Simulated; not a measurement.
SiO2 (P3_221) from a database of computed structures, relaxed with r2SCAN: it is trigonal, P3_221 (No. 154); a = 4.919 Å, c = 5.415 Å in the conventional setting, 12.61 Å³ an atom. Si has 4 O at 1.61–1.62 Å; O has 2 Si at 1.61–1.62 Å. It was then strained (uniaxial along z, other directions held), atoms relaxed again within the symmetry left. Unstrained, HSE06 gives 7.785 eV (K → Γ, 6×6×4 mesh), and the band edges keep their places in every row. Stress is positive in compression. Calculated for a static, non-magnetic cell.

Axes as in this cell:
```yaml
crystal:
  lattice:
    - [4.91932, 0.00000, 0.00000]
    - [-2.45966, 4.26026, 0.00000]
    - [0.00000, 0.00000, 5.41528]
  atoms:
    - { symbol: Si, position: [0.00000, 0.46884, 0.33333] }
    - { symbol: Si, position: [0.53116, 0.53116, 0.00000] }
    - { symbol: Si, position: [0.46884, 0.00000, 0.66667] }
    - { symbol: O, position: [0.14389, 0.73078, 0.54891] }
    - { symbol: O, position: [0.58689, 0.85611, 0.88224] }
    - { symbol: O, position: [0.26922, 0.41311, 0.21557] }
    - { symbol: O, position: [0.41311, 0.26922, 0.78443] }
    - { symbol: O, position: [0.85611, 0.58689, 0.11776] }
    - { symbol: O, position: [0.73078, 0.14389, 0.45109] }
```

```tsv
strain (%)	ε	ΔE_g, HSE06 (eV)	Δσ_zz, r2SCAN (GPa)
-3.0	-0.0300	+0.077	+3.49
-2.0	-0.0200	+0.054	+2.23
+1.0	+0.0100	-0.032	-1.05
+2.0	+0.0200	-0.066	-2.05
+3.0	+0.0300	-0.103	-3.02
```

(1) Fit ΔE_g = a x + b x² to these rows by least squares, with x = ε.

(2) Fit the change of σ_zz in the same way.

(3) Predict the withheld row at -1.0 % (x = -0.0100).

Results:

(1) The normal equations take Σx² = 2.700e-03, Σx³ = 1.000e-06, Σx⁴ = 1.950e-06, ΣxΔE = -8.120e-03 and Σx²ΔE = -3.140e-05, and give a = -3.00 eV, b = -14.6 eV; the largest residual is 0.001 eV.

(2) Δσ_zz = -108.0 x + (255) x² GPa. The slope, 108 GPa, is C₃₃ in these axes.

(3) ΔE_g ≈ -3.00 × (-0.0100) + (-14.6) × (-0.0100)² = +0.029 eV, and Δσ_zz ≈ +1.11 GPa. The runs give +0.029 eV and +1.11 GPa, off by 0.000 eV and 0.00 GPa.

Wall-clock times with 9 atoms in the input: r2SCAN single point (7 runs), 10 to 11 s each on 2 threads; HSE06 single point (7 runs), 42 to 63 s each on one NVIDIA H100 GPU, with 2 threads. They ran on 2 threads of AMD EPYC 7R13 (Zen 3), plus one NVIDIA H100 GPU for 7 of the runs. The times give a sense of scale, and aren't a controlled comparison. The hosts were shared, and the program was a development build.
